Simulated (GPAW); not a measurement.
Input of a GPAW 26.7.0 run:

run.py

```python
from ase import Atoms
from ase.dft.bandgap import bandgap
from ase.io import write
from ase.units import Bohr, GPa
from gpaw import GPAW, PW
from gpaw.elf import elf_from_dft_calculation

atoms = Atoms(['Ca', 'Si', 'Si'],
              cell=[[3.85, 0.0, 0.0],
                    [-1.925, 3.3341978046, 0.0],
                    [0.0, 0.0, 5.2]],
              scaled_positions=[[0.0, 0.0, 0.0],
                                [0.6666666667, 0.3333333333, 0.6],
                                [0.3333333333, 0.6666666667, 0.4]],
              pbc=True)

calc = GPAW(mode=PW(600),
            xc='PBE',
            kpts={'size': (8, 8, 5), 'gamma': True},
            occupations={'name': 'fermi-dirac', 'width': 0.05},
            nbands=19,
            convergence={'density': 1e-05, 'energy': 1e-05},
            maxiter=150,
            txt='gpaw.txt')
atoms.calc = calc
energy = atoms.get_potential_energy()
forces = atoms.get_forces()
stress = atoms.get_stress()
calc.write('gs.gpw')
write('result.traj', atoms)
print(f'Energy: {energy:.6f} eV')
print('Forces (eV/A):')
print(forces.round(4))
print('Stress (GPa):', (stress / GPa).round(3))
print('Fermi level:', round(calc.get_fermi_level(), 4), 'eV')
print(f'Gap: {bandgap(calc)[0]:.4f} eV, direct: {bandgap(calc, direct=True)[0]:.4f} eV')

# fields on the real-space grid
write('density.cube', atoms, data=calc.get_pseudo_density() * Bohr**3)
write('potential.cube', atoms, data=calc.get_electrostatic_potential())
write('elf.cube', atoms, data=elf_from_dft_calculation(calc).data)
```

Potentials or basis: GPAW PAW data sets (gpaw-data 1.2.1), pw.

The run is started by

```console
$ OMP_NUM_THREADS=1 python run.py
```

Question: Predict the pressure.

Answer: -1.0 GPa.

Question: Estimate the largest force.

Answer: 0.851 eV/Å.

Question: What does it give for the band gap on the k mesh?

Answer: None (metal or under the smearing width).

Stress tensor (GPa, compression positive):
```
 0.39  0.00  0.00
 0.00  0.39  0.00
 0.00  0.00 -3.70
```

The PBE single point behind this (3 atoms in its input) took 26 s (wall time) on one thread of Arm Neoverse V2. The host was shared with other jobs.
